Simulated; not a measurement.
## SrCd at several levels of theory

One geometry, relaxed with PBE, and single points on it; plane waves with PAW potentials, scalar-relativistic unless the row names spin-orbit coupling. No spin polarisation. Meshes are on the primitive cell of 2 atoms. Gaps are the least over mesh and band path; pressure is positive in compression. Smearing is Gaussian, 0.10 eV.

```cif
data_structure
_symmetry_space_group_name_H-M 'P 1'
_symmetry_Int_Tables_number 1
_cell_length_a 4.0722
_cell_length_b 4.0722
_cell_length_c 4.0722
_cell_angle_alpha 90.000
_cell_angle_beta 90.000
_cell_angle_gamma 90.000
_cell_volume 67.53
loop_
_atom_site_label
_atom_site_type_symbol
_atom_site_fract_x
_atom_site_fract_y
_atom_site_fract_z
_atom_site_occupancy
Sr1 Sr 0.50000 0.50000 0.50000 1
Cd1 Cd 0.00000 0.00000 0.00000 1
```

```tsv
level	cutoff (eV)	k mesh	gap (eV)	pressure (GPa)	rough cost with bands (core-min)
PBE	420	10×10×10	0	0.0	0.3
```

Q: What do r2SCAN, PBE with spin-orbit coupling, PBEsol give on the same cell?

A:
| level | cutoff (eV) | k mesh | gap (eV) | pressure (GPa) | rough cost with bands (core-min) |
| --- | --- | --- | --- | --- | --- |
| r2SCAN | 500 | 10×10×10 | 0 | -0.5 | 0.6 |
| PBE with spin-orbit coupling | 420 | 10×10×10 | 0 | 0.0 | 0.9 |
| PBEsol | 420 | 10×10×10 | 0 | -1.6 | 0.3 |

Hardware used for the timed runs behind this: one thread of Arm Neoverse V1. The hosts were shared, and the program was a development build.
